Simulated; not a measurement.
# ZrTiN2 (P4/mmm): a series of runs

One crystal, ZrTiN2, is run at these levels: LDA+U; tasks: relaxation of cell and atoms.

Program: an electronic-structure code. These are calculated values, not measurements. Logs are shortened: lines on timing, memory, paths and dates and some standing lists are left out, and cuts for length are marked.

## Step 1: The structure

The structure is tetragonal, space group P4/mmm (No. 123). The conventional cell has a = 3.159 Å, b = 3.159 Å, c = 4.460 Å, α = 90.00°, β = 90.00°, γ = 90.00°. Around Zr (site symmetry 4/mmm) lie 6 N at 2.23 Å. Ti (site symmetry 4/mmm) is surrounded by 6 N at 2.23 Å. N (site symmetry 4/mmm) has 2 Ti at 2.23 Å and 4 Zr at 2.23 Å as nearest neighbours. N (site symmetry 4/mmm) has 2 Zr at 2.23 Å and 4 Ti at 2.23 Å as nearest neighbours.

The cell comes from a database or a generator and needn't be the stable form of this composition.

## Step 2: Relaxation of cell and atoms, LDA+U

input.yaml reads:

```yaml
crystal:
  lattice:
    - [3.158743, 0.0, 0.0]
    - [0.0, 3.158743, 0.0]
    - [0.0, 0.0, 4.459663]
  atoms:
    - { symbol: Zr, position: [0.0, 0.0, 0.0] }
    - { symbol: Ti, position: [0.5, 0.5, 0.5] }
    - { symbol: "N", position: [0.5, 0.5, 0.0] }
    - { symbol: "N", position: [0.0, 0.0, 0.5] }
hamiltonian:
  xc: lda
  pseudopotentials: { kind: paw }
  hubbard:
    sites:
      - { species: Ti, l: d, u_eff: 3.0 }
      - { species: Zr, l: d, u_eff: 3.0 }
kpoints:
  mp_grid: { grid: [6, 6, 5] }
scf:
  occupations: { method: fermi_dirac, width: 0.05 }
output:
  forces: true
  stress: true
  eigenvalues: true
relax:
  f_tol: 0.01
  max_steps: 40
  cell: { stress_tol: 0.05 }
```

Potentials or basis: built-in PAW.

Launch:

```
$ dft run input.yaml --threads 2 --pin off --max-ram 5632MiB --backend cpu --events-out ev --progress --plain --runs-dir out
```

Output:

```text
Warning: RAYON_NUM_THREADS=2 ignored (pool sized by the plan → 2); use --threads N
Zr: projections on atomic orbitals take those of the free atom [Ar 3d10] 4s2 4p6 4d2 5s2, of charge +0.00 (hamiltonian.pseudopotentials.projection_atoms); the dataset's partial waves leave at most 4.4e-6 of an orbital's norm unspanned inside its sphere
Ti: projections on atomic orbitals take those of the free atom [Ne] 3s2 3p6 3d2 4s2, of charge +0.00 (hamiltonian.pseudopotentials.projection_atoms); the dataset's partial waves leave at most 4.1e-7 of an orbital's norm unspanned inside its sphere
N: projections on atomic orbitals take those of the free atom [He] 2s2 2p3, of charge +0.00 (hamiltonian.pseudopotentials.projection_atoms); the dataset's partial waves leave at most 9.3e-9 of an orbital's norm unspanned inside its sphere
Engine: dft, aarch64-unknown-linux-gnu
Pseudopotentials: kind: paw
Pseudopotential: Zr, paw, valence charge 12, recommended cutoff 420 eV (normal), Zr.paw
Pseudopotential: Ti, paw, valence charge 12, recommended cutoff 420 eV (normal), Ti.paw
Pseudopotential: N, paw, valence charge 5, recommended cutoff 420 eV (normal), N.paw
Functional definition: SPW92
  exchange = slater_x
  correlation = pw_c
Crystal: 4 atoms, lattice volume = 44.497 Å³
Basis set: ecut = 420 eV, 855 PW (Γ)
Bands: 21, of which v1, the nominal top of the filled ones, is band 17 counted from 1 (16 counted from 0)
Symmetry: 16 space group operations
Space group: P4/mmm (ITA 123), of the structure as read, at distance tolerance 3.5e-5 Å
k-points: 30 of 180
Non-local potential: Zr, projectors of the file, l = 0: 3, l = 1: 2, l = 2: 2, l = 3: 2
Non-local potential: Ti, projectors of the file, l = 0: 3, l = 1: 2, l = 2: 3, l = 3: 1
Non-local potential: N, projectors of the file, l = 0: 2, l = 1: 2, l = 2: 1
PAW form: soft (Blöchl's): semilocal exchange-correlation on the pseudo side does not see the compensation charge
PAW frozen core: Zr, regenerated for the run's functional, and the local potential with it (the file was generated under x = pbe(κ = 0.804, μ = 0.2195149727645171), c = pbe(β = 0.06672455060314922))
PAW frozen core: Ti, regenerated for the run's functional, and the local potential with it (the file was generated under x = pbe(κ = 0.804, μ = 0.2195149727645171), c = pbe(β = 0.06672455060314922))
PAW frozen core: N, regenerated for the run's functional, and the local potential with it (the file was generated under x = pbe(κ = 0.804, μ = 0.2195149727645171), c = pbe(β = 0.06672455060314922))
PAW one-centre angular grid: Zr, 590 points (default); XC on 64 Gauss nodes
PAW one-centre angular grid: Ti, 590 points (default); XC on 64 Gauss nodes
PAW one-centre angular grid: N, 110 points (default); XC on 64 Gauss nodes
Initial density: superposition of atomic densities (chi_scale 0.1, normalization cell, long waves of neutral atoms under a Hubbard term (reshape's long-wave potential 0.00 eV rms, cloud 2.46 Å wide))
Initial wavefunctions: pseudopotential atomic-orbital guess
Functional: x = slater, c = lda
SCF iter   1: F=—  HF=-7277.836251 eV  |F-HF|=—  |Δ(HF+E_count)|=         —  Δρ=8.57e-2  dr2=4.87e0  ethr=3.10e-3  ⟨swp⟩=4.4  Hψ=2703  notcnv=0
preconditioner: auto → none  [insulator: Δε(μ)=0.149 eV  Ē_g=9.389 eV  σ=0.050 eV  W_gap=0.51  n_scr=14 (ndim 8)  ℏωp=23.6 eV  f_vac=0.000  D(μ)=1.34/eV (n_scr^D=6)  ε∞_Penn≈7.3]
SCF iter   2: F=—  HF=-7279.640491 eV  |F-HF|=—  |Δ(HF+E_count)|=    1.80e0  Δρ=1.83e-1  dr2=2.27e1  ethr=3.10e-3  ⟨swp⟩=5.2  Hψ=4466  notcnv=0  recentre
automatic band count: the SCF goes on with 25 bands, as 21 were too few: the levels above may hold too much charge
SCF iter   3: F=—  HF=-7277.139234 eV  |F-HF|=—  |Δ(HF+E_count)|=    2.50e0  Δρ=3.96e-2  dr2=9.99e-1  ethr=3.10e-3  ⟨swp⟩=3.0  Hψ=1852  notcnv=0  defer=28
SCF iter   4: F=—  HF=-7277.047572 eV  |F-HF|=—  |Δ(HF+E_count)|=   9.17e-2  Δρ=1.30e-2  dr2=4.87e-2  ethr=2.94e-3  ⟨swp⟩=2.1  Hψ=1106  notcnv=0  defer=28
SCF iter   5: F=—  HF=-7277.077597 eV  |F-HF|=—  |Δ(HF+E_count)|=   3.00e-2  Δρ=1.07e-2  dr2=7.05e-2  ethr=1.43e-4  ⟨swp⟩=2.2  Hψ=1211  notcnv=0  defer=32
SCF iter   6: F=—  HF=-7277.068400 eV  |F-HF|=—  |Δ(HF+E_count)|=   9.20e-3  Δρ=4.69e-3  dr2=1.47e-2  ethr=1.43e-4  ⟨swp⟩=2.1  Hψ=996  notcnv=0  defer=32
SCF iter   7: F=—  HF=-7277.066264 eV  |F-HF|=—  |Δ(HF+E_count)|=   2.14e-3  Δρ=1.34e-3  dr2=8.25e-4  ethr=4.34e-5  ⟨swp⟩=2.1  Hψ=921  notcnv=0  defer=31
SCF iter   8: F=—  HF=-7277.066192 eV  |F-HF|=—  |Δ(HF+E_count)|=   7.27e-5  Δρ=6.33e-4  dr2=2.35e-4  ethr=2.43e-6  ⟨swp⟩=2.1  Hψ=1215  notcnv=0  defer=31
SCF iter   9: F=—  HF=-7277.066166 eV  |F-HF|=—  |Δ(HF+E_count)|=   2.54e-5  Δρ=3.47e-4  dr2=7.39e-5  ethr=6.90e-7  ⟨swp⟩=1.1  Hψ=730  notcnv=0  defer=31
SCF iter  10: F=—  HF=-7277.066154 eV  |F-HF|=—  |Δ(HF+E_count)|=   1.24e-5  Δρ=3.67e-5  dr2=7.75e-7  ethr=2.17e-7  ⟨swp⟩=1.6  Hψ=750  notcnv=0  defer=31
SCF iter  11: F=-7277.066154 eV  HF=-7277.066154 eV  |F-HF|=4.00e-8  |Δ(HF+E_count)|=   1.62e-7  Δρ=9.33e-6  dr2=4.99e-8  ethr=2.94e-10  ⟨swp⟩=6.9  Hψ=3199  notcnv=0
SCF 1 converged in 11 iterations: F = -7277.066154 eV  dr2 = 4.99e-8
relax step   1: F+E_penalty+E_count = -7277.06615373 eV  Δ(F+E_penalty+E_count) = +0.000e0 eV  max|allowed force component| = 4.881e-30 eV/Å  Δτ_max = 0.0000 Å  P = -11.712 GPa  Ω = 44.497 Å³  (11 SCF iters, dr2 threshold 1.00e-7 eV, accepted)
[... 3 lines left out ...]
relax step   6: F+E_penalty+E_count = -7277.14553566 eV  Δ(F+E_penalty+E_count) = +5.649e-3 eV  max|allowed force component| = 7.050e-30 eV/Å  Δτ_max = 0.0000 Å  P = -0.201 GPa  Ω = 42.524 Å³  stress off target by 2.27e-1 GPa  SCF on the basis re-selected at this cell (its energy is not comparable with the rows above)  (9 SCF iters)
[... 9 lines left out ...]
relax step   7: F+E_penalty+E_count = -7277.14566337 eV  Δ(F+E_penalty+E_count) = -1.277e-4 eV  max|allowed force component| = 3.353e-30 eV/Å  Δτ_max = 0.0000 Å  P = -0.002 GPa  Ω = 42.495 Å³  energy of the carried Pulay correction = +1.086e-4 eV  (4 SCF iters, dr2 threshold 1.29e-7 eV, accepted)
[... 9 lines left out ...]
relax step   8: F+E_penalty+E_count = -7277.14557404 eV  Δ(F+E_penalty+E_count) = +8.933e-5 eV  max|allowed force component| = 2.761e-30 eV/Å  Δτ_max = 0.0000 Å  P = -0.004 GPa  Ω = 42.495 Å³  stress off target by 4.56e-3 GPa  SCF on the basis re-selected at this cell (its energy is not comparable with the rows above)  (6 SCF iters)
basis re-selected at this cell: Δ(F+E_penalty+E_count) = +8.933e-5 eV, ΔP = -0.002 GPa vs the last step (what re-selecting the basis moved, of the pressure what is left beyond the Pulay correction that the steps carried, after the strain that the cell walked since its last selection, with what the two solves' SCF thresholds leave and, on support functions, any second-order correction that the steps lacked; it is no measure of the basis error at this ecutwfc). This SCF's stress stands 4.56e-3 GPa from its target on what of the cell is left free (relax.cell.stress_tol is 5.00e-2 GPa) and its largest allowed force component is 2.76e-30 eV/Å (relax.f_tol is 1.00e-2 eV/Å): within both
SCF converged after 6 iterations
Free energy (F): -7277.145574 eV
Harris-Foulkes:  -7277.145574 eV  (|F-HF|=1.82e-12)
Internal energy: -7277.134177 eV  (E = F + TS)
E sigma→0 (E₀):  -7277.139876 eV
Entropy (-TS):   -0.011397 eV (-2.849 meV/atom)
Fermi energy:    17.789970 eV
--- Per-component energies (eV) ---
  E_band       = -110.691818
  E_kinetic    = 876.789811
  E_local      = -1418.798323  (includes V_loc(G=0)·N_el)
  E_nonlocal   = 184.621251
  E_hartree    = 503.619813
  E_xc         = -381.861046
  E_vxc        = -471.811759  (∫ρ·V_xc dr)
  E_hubbard    = 5.967114  (on-site DFT+U / exact-exchange correction)
  E_vhub       = 3.665730  (the Hubbard potential's part of the band-sum identity)
  E_paw        = -4082.402820  (= ΣΔE_a)
  E_vpaw       = -292.398504  (= ΣTr[D̂ρ^β])
  E_aug_tail   = 0.000340  (compensation charges beyond the density's cutoff)
  E_ewald      = -2965.926756
  E_core_change = 0.856439  (= ΣΔE_core)
  E_smearing   = -0.011397  (= −TS)
  E_closure    = 0.000000  (closes the sum)
  Σ components = -7277.145574   (vs F -7277.145574, Δ=0.00e0)
--- Forces (eV/Å), atoms counted from 1 ---
  atom   1  Zr     0.00000000    -0.00000000     0.00000000
  atom   2  Ti    -0.00000000     0.00000000     0.00000000
  atom   3  N      0.00000000     0.00000000     0.00000000
  atom   4  N      0.00000000     0.00000000     0.00000000
  max |Σ_I F_I| component: 4.54e-30 eV/Å
--- Stress (GPa, compression-positive) ---
       -0.004559       0.000000       0.000000
        0.000000      -0.004559       0.000000
        0.000000       0.000000      -0.003425
  P = ⅓ Tr σ = -0.0042 GPa (-0.042 kbar)
--- Band table (eV; the first three rows and the last of 30) ---
  k-point 0: bands = ["-40.2022", "-31.8440", "-16.7751", "-16.6975", "-16.6975", "-10.1321", "-9.7467", "-9.7467", "1.0996", "2.2285", "12.5033", "14.3996", "14.3996", "14.5425", "15.2093", "15.2093", "15.3451", "17.2258", "17.2258", "17.3927", "18.5701", "18.8026", "21.0597", "21.4932", "21.4932"]
  k-point 1: bands = ["-40.2022", "-31.8431", "-16.7740", "-16.6963", "-16.6963", "-10.1816", "-9.7471", "-9.7471", "1.3676", "2.3583", "12.0275", "13.8455", "14.3292", "14.3292", "14.7430", "14.8150", "14.8150", "17.0306", "17.9188", "17.9188", "18.6283", "19.6755", "20.9668", "21.5569", "21.5569"]
  k-point 2: bands = ["-40.2023", "-31.8411", "-16.7724", "-16.6944", "-16.6944", "-10.2609", "-9.7478", "-9.7478", "1.8464", "2.5792", "11.4377", "12.0451", "14.2229", "14.2229", "14.3969", "14.3969", "15.2891", "16.2428", "18.7324", "18.9265", "18.9265", "20.3204", "20.8073", "21.5555", "21.5555"]
[... 1 line left out ...]
Occupation matrices written to <dir>
--- Relaxed structure (6 steps of the walk, 6 accepted, 2 SCFs on fresh bases) ---
  F+E_penalty+E_count = -7277.14557404 eV   max|allowed force component| = 2.761e-30 eV/Å   (the final SCF, on the basis selected at the relaxed cell)
  cell:  # Å, volume = 42.4946 Å³
    - [3.1193111903408544, -3.3798840911449426e-34, 0.0]
    - [-3.3798840911449426e-34, 3.119311190340854, 0.0]
    - [0.0, 0.0, 4.367329989189455]
  atoms:
    - { symbol: Zr, position: [6.278000362287146e-36, 7.442798295539001e-38, 0.0] }
    - { symbol: Ti, position: [0.5, 0.5, 0.49999999999999994] }
    - { symbol: N, position: [0.5, 0.5, 0.0] }
    - { symbol: N, position: [-5.247172798354995e-37, 1.3248180966059422e-36, 0.49999999999999994] }
```

Run time: 12 s. Hardware: 2 threads of Arm Neoverse V2, shared host; peak memory 0.39 GiB.

Results:

| Item | Value |
| --- | --- |
| Free energy | -7277.1456 eV |
| Relaxed volume | 10.62 Å³/atom |
| Relaxed cell | a = 3.119 Å, b = 3.119 Å, c = 4.367 Å, α = 90.00°, β = 90.00°, γ = 90.00° |
| Space group after relaxing (to 0.05 Å) | P4/mmm (No. 123) |
| Energy gained by relaxing | 19.9 meV/atom |
| Ionic steps | 8 |
| Pressure after relaxing | 0.0 GPa |
| Band gap on the k mesh | none (metal or under the smearing width) |

Step by step:
| step | energy change (eV) | largest force (eV/Å) | volume (Å³) |
| --- | --- | --- | --- |
| 1 | 0.0000 | 0.0000 | 44.50 |
| 2 | -0.0808 | 0.0000 | 41.99 |
| 3 | -0.0848 | 0.0000 | 42.55 |
| 4 | -0.0850 | 0.0000 | 42.53 |
| 5 | -0.0850 | 0.0000 | 42.52 |
| 6 | -0.0794 | 0.0000 | 42.52 |
| 7 | -0.0795 | 0.0000 | 42.49 |
| 8 | -0.0794 | 0.0000 | 42.49 |

Final structure:
```
CELL_PARAMETERS angstrom
3.11931 0.00000 0.00000
0.00000 3.11931 0.00000
0.00000 0.00000 4.36733
ATOMIC_POSITIONS crystal
Zr 0.00000 0.00000 0.00000
Ti 0.50000 0.50000 0.50000
N 0.50000 0.50000 0.00000
N 0.00000 0.00000 0.50000
```

Levels at points of the mesh, in eV from the Fermi level:
```
             k point  band 13  band 14  band 15  band 16  band 17  band 18  band 19  band 20  band 21  band 22
  (0.00, 0.00, 0.00)    -3.39    -3.25    -2.58    -2.58    -2.44    -0.56    -0.56    -0.40     0.78     1.01
 (0.00, -0.50, 0.00)    -5.83    -5.52    -4.94    -4.22     0.53     1.02     1.43     2.35     2.46     2.54
(-0.50, -0.50, 0.00)    -3.87    -3.24    -3.24    -3.19    -3.19    -2.77     1.73     2.00     2.21     3.31
```

Eigenvalues of the final occupation matrices:
| site | spin | trace | eigenvalues |
| --- | --- | --- | --- |
| site 1 | 1 | 1.41 | 0.27 0.27 0.29 0.29 0.30 |
| site 2 | 1 | 1.35 | 0.23 0.23 0.26 0.31 0.31 |

Caveat: the plane-wave basis is chosen anew once the cell has moved, so the energies of steps on either side of that aren't comparable; the pressure holds a Pulay correction of +0.6 GPa for the finite cutoff; U without spin polarisation on a metal has little footing; the PAW data sets come from PBE, with cores solved anew for the run's functional, which leaves a small shift of forces and pressure.

## Step 3: Relaxation of cell and atoms, LDA+U

Changes to input.yaml since step 2:

```diff
@@ -15,4 +15,4 @@
     sites:
-      - { species: Ti, l: d, u_eff: 3.0 }
-      - { species: Zr, l: d, u_eff: 3.0 }
+      - { species: Ti, l: d, u_eff: 4.0 }
+      - { species: Zr, l: d, u_eff: 4.0 }
 kpoints:
```

Potentials or basis: built-in PAW.

Launch:

```
$ dft run input.yaml --threads 2 --pin off --max-ram 5632MiB --backend cpu --events-out ev --progress --plain --runs-dir out
```

Wall time 11 s (2 threads of Arm Neoverse V2, shared host); peak memory 0.38 GiB.

The run converged. Its results:

- Free energy: -7275.1653 eV
- Relaxed volume: 10.68 Å³/atom
- Relaxed cell: a = 3.125 Å, b = 3.125 Å, c = 4.376 Å, α = 90.00°, β = 90.00°, γ = 90.00°
- Space group after relaxing (to 0.05 Å): P4/mmm (No. 123)
- Energy gained by relaxing: 15.5 meV/atom
- Ionic steps: 8
- Pressure after relaxing: 0.0 GPa
- Band gap on the k mesh: none (metal or under the smearing width)

Step by step:
```tsv
step	energy change (eV)	largest force (eV/Å)	volume (Å³)
1	0.0000	0.0000	44.50
2	-0.0641	0.0000	42.29
3	-0.0669	0.0000	42.77
4	-0.0670	0.0000	42.75
5	-0.0670	0.0000	42.75
6	-0.0620	0.0000	42.75
7	-0.0621	0.0000	42.72
8	-0.0621	0.0000	42.72
```

Final structure:
```yaml
crystal:
  lattice:
    - [3.12465, 0.00000, 0.00000]
    - [0.00000, 3.12465, 0.00000]
    - [0.00000, 0.00000, 4.37577]
  atoms:
    - { symbol: Zr, position: [0.00000, 0.00000, 0.00000] }
    - { symbol: Ti, position: [0.50000, 0.50000, 0.50000] }
    - { symbol: N, position: [0.50000, 0.50000, 0.00000] }
    - { symbol: N, position: [0.00000, 0.00000, 0.50000] }
```

Levels at points of the mesh, in eV from the Fermi level:
| k point | band 13 | band 14 | band 15 | band 16 | band 17 | band 18 | band 19 | band 20 | band 21 |
| --- | --- | --- | --- | --- | --- | --- | --- | --- | --- |
| (0.00, 0.00, 0.00) | -3.46 | -3.16 | -2.63 | -2.63 | -2.50 | -0.54 | -0.54 | -0.34 | 0.86 |
| (0.00, -0.50, 0.00) | -5.82 | -5.52 | -4.91 | -4.26 | 0.51 | 0.99 | 1.47 | 2.36 | 2.47 |
| (-0.50, -0.50, 0.00) | -3.93 | -3.32 | -3.32 | -3.12 | -3.12 | -2.84 | 1.80 | 2.03 | 2.24 |

Eigenvalues of the final occupation matrices:
| site | spin | trace | eigenvalues |
| --- | --- | --- | --- |
| site 1 | 1 | 1.39 | 0.26 0.26 0.28 0.29 0.30 |
| site 2 | 1 | 1.33 | 0.23 0.23 0.26 0.31 0.31 |

Caveat: the plane-wave basis is chosen anew once the cell has moved, so the energies of steps on either side of that aren't comparable; the pressure holds a Pulay correction of +0.6 GPa for the finite cutoff; U without spin polarisation on a metal has little footing; the PAW data sets come from PBE, with cores solved anew for the run's functional, which leaves a small shift of forces and pressure.

## Step 4: Relaxation of cell and atoms, LDA+U

Changes to input.yaml since step 3:

```diff
@@ -15,4 +15,4 @@
     sites:
-      - { species: Ti, l: d, u_eff: 4.0 }
-      - { species: Zr, l: d, u_eff: 4.0 }
+      - { species: Ti, l: d, u_eff: 5.0 }
+      - { species: Zr, l: d, u_eff: 5.0 }
 kpoints:
@@ -25,2 +25,6 @@
   eigenvalues: true
+  write_density: true
+  write_potential: true
+  elf: true
+  volumetric_format: npy
 relax:
```

Launch:

```
$ dft run input.yaml --threads 2 --pin off --max-ram 5632MiB --backend cpu --events-out ev --progress --plain --runs-dir out
```

Run time: 12 s. Hardware: 2 threads of Arm Neoverse V2, shared host; peak memory 0.39 GiB.

The run converged. Its results:

| Property | Result |
| --- | --- |
| Free energy | -7273.2034 eV |
| Relaxed volume | 10.74 Å³/atom |
| Relaxed cell | a = 3.130 Å, b = 3.130 Å, c = 4.386 Å, α = 90.00°, β = 90.00°, γ = 90.00° |
| Space group after relaxing (to 0.05 Å) | P4/mmm (No. 123) |
| Energy gained by relaxing | 11.3 meV/atom |
| Ionic steps | 8 |
| Pressure after relaxing | 0.0 GPa |
| Band gap on the k mesh | none (metal or under the smearing width) |

The path:
```csv
step,energy change (eV),largest force (eV/Å),volume (Å³)
1,0.0000,0.0000,44.50
2,-0.0480,0.0000,42.62
3,-0.0496,0.0000,43.01
4,-0.0497,0.0000,43.00
5,-0.0498,0.0000,43.00
6,-0.0455,0.0000,43.00
7,-0.0456,0.0000,42.97
8,-0.0454,0.0000,42.97
```

Final structure:
```cif
data_structure
_symmetry_space_group_name_H-M 'P 1'
_symmetry_Int_Tables_number 1
_cell_length_a 3.1302
_cell_length_b 3.1302
_cell_length_c 4.3857
_cell_angle_alpha 90.000
_cell_angle_beta 90.000
_cell_angle_gamma 90.000
_cell_volume 42.97
loop_
_atom_site_label
_atom_site_type_symbol
_atom_site_fract_x
_atom_site_fract_y
_atom_site_fract_z
_atom_site_occupancy
Zr1 Zr 0.00000 0.00000 0.00000 1
Ti1 Ti 0.50000 0.50000 0.50000 1
N1 N 0.50000 0.50000 0.00000 1
N2 N 0.00000 0.00000 0.50000 1
```

Levels at points of the mesh, in eV from the Fermi level:
```tsv
k point	band 14	band 15	band 16	band 17	band 18	band 19	band 20	band 21
(0.00, 0.00, 0.00)	-3.06	-2.68	-2.68	-2.56	-0.52	-0.52	-0.26	0.95
(0.00, -0.50, 0.00)	-5.50	-4.88	-4.31	0.48	0.94	1.53	2.39	2.50
(-0.50, -0.50, 0.00)	-3.38	-3.38	-3.05	-3.05	-2.92	1.90	2.09	2.29
```

Eigenvalues of the final occupation matrices:
| site | spin | trace | eigenvalues |
| --- | --- | --- | --- |
| site 1 | 1 | 1.36 | 0.25 0.25 0.28 0.28 0.29 |
| site 2 | 1 | 1.32 | 0.22 0.22 0.25 0.32 0.32 |

Caveat: the plane-wave basis is chosen anew once the cell has moved, so the energies of steps on either side of that aren't comparable; the pressure holds a Pulay correction of +0.6 GPa for the finite cutoff; U without spin polarisation on a metal has little footing; the PAW data sets come from PBE, with cores solved anew for the run's functional, which leaves a small shift of forces and pressure.

## Step 5: Summary

```tsv
U	gap on the mesh (eV)	pressure (GPa)	relaxed volume (Å³/atom)
Ti d U = 3 eV, Zr d U = 3 eV	none	0.0	10.62
Ti d U = 4 eV, Zr d U = 4 eV	none	0.0	10.68
Ti d U = 5 eV, Zr d U = 5 eV	none	0.0	10.74
```

Alike in all rows: task relaxation of cell and atoms; level LDA+U; potentials or basis built-in PAW; no spin polarisation; cell relaxed; k mesh 6 × 6 × 5; cutoff (eV) 420; smearing fermi-dirac 0.05 eV.

Caveats: the plane-wave basis is chosen anew once the cell has moved, so the energies of steps on either side of that aren't comparable; U without spin polarisation on a metal has little footing; the PAW data sets come from PBE, with cores solved anew for the run's functional, which leaves a small shift of forces and pressure.

Absolute energies hang on the potentials; compare differences alone.
